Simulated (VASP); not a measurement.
Set up this calculation in VASP 6.6.1, as the native input.

```yaml
Task: relaxation of cell and atoms
Functional: r2SCAN
Potentials_or_basis: VASP PAW PBE potentials, release 64 (Cd, Se, S)
Cutoff: 600 eV
k_mesh: 6 × 6 × 4
Occupations: gaussian, width 0.02 eV
Spin: no spin polarisation
Ladder: gaps
Further_INCAR_settings: ALGO = Normal; EDIFF = 1e-06; IBRION = 2; EDIFFG = -0.02; NSW = 40; ISIF = 3
```

The structure of Cd2SeS lies in POSCAR:

```
Cd2SeS
1.0
    4.2976524075      0.0000000000      0.0000000000
   -2.1488262038      3.7218761616      0.0000000000
    0.0000000000      0.0000000000      7.0078730001
Cd Se S
2 1 1
Direct
    0.3333333333      0.6666666667      0.0096440000
    0.0000000000      0.0000000000      0.4902270000
    0.3333333333      0.6666666667      0.6257460000
    0.0000000000      0.0000000000      0.1223820000
```

The cell comes from a database or a generator and needn't be the stable form of this composition.

These files were run (other wordings do the same):

INCAR

```
SYSTEM = Cd2SeS
ALGO = Normal
EDIFF = 1E-6
EDIFFG = -0.02
ENCUT = 600
IBRION = 2
ISIF = 3
ISMEAR = 0
KPAR = 2
LASPH = .TRUE.
LCHARG = .FALSE.
LMIXTAU = .TRUE.
LREAL = .FALSE.
LWAVE = .FALSE.
METAGGA = R2SCAN
NELM = 60
NSW = 40
PREC = Accurate
SIGMA = 0.02
```

KPOINTS

```
k-points
0
G
  6 6 4
  0 0 0
```

Potentials or basis: VASP PAW PBE potentials, release 64 (Cd, Se, S).

Command:

```bash
$ cat potpaw_PBE.64/Cd/POTCAR potpaw_PBE.64/Se/POTCAR potpaw_PBE.64/S/POTCAR > POTCAR
$ mpirun -np 2 vasp_std > vasp.out
```

It gave:

```
Relaxed volume                         : 27.21 Å³/atom
Relaxed cell                           : a = 4.256 Å, b = 4.256 Å, c = 6.939 Å, α = 90.00°, β = 90.00°, γ = 120.00°
Space group after relaxing (to 0.05 Å) : P3m1 (No. 156)
Energy gained by relaxing              : 4.1 meV/atom
Ionic steps                            : 6
Pressure after relaxing                : 0.0 GPa
Largest force after relaxing           : 0.008 eV/Å
Band gap on the k mesh                 : 1.20 eV, direct
```

Caveat: the PAW data sets were made with another functional, which shifts forces and pressure a little.

It took 4.8 min on 2 MPI ranks on Intel(R) Xeon(R) 6975P-C (Granite Rapids), on a shared host, peak memory 0.33 GiB a rank.
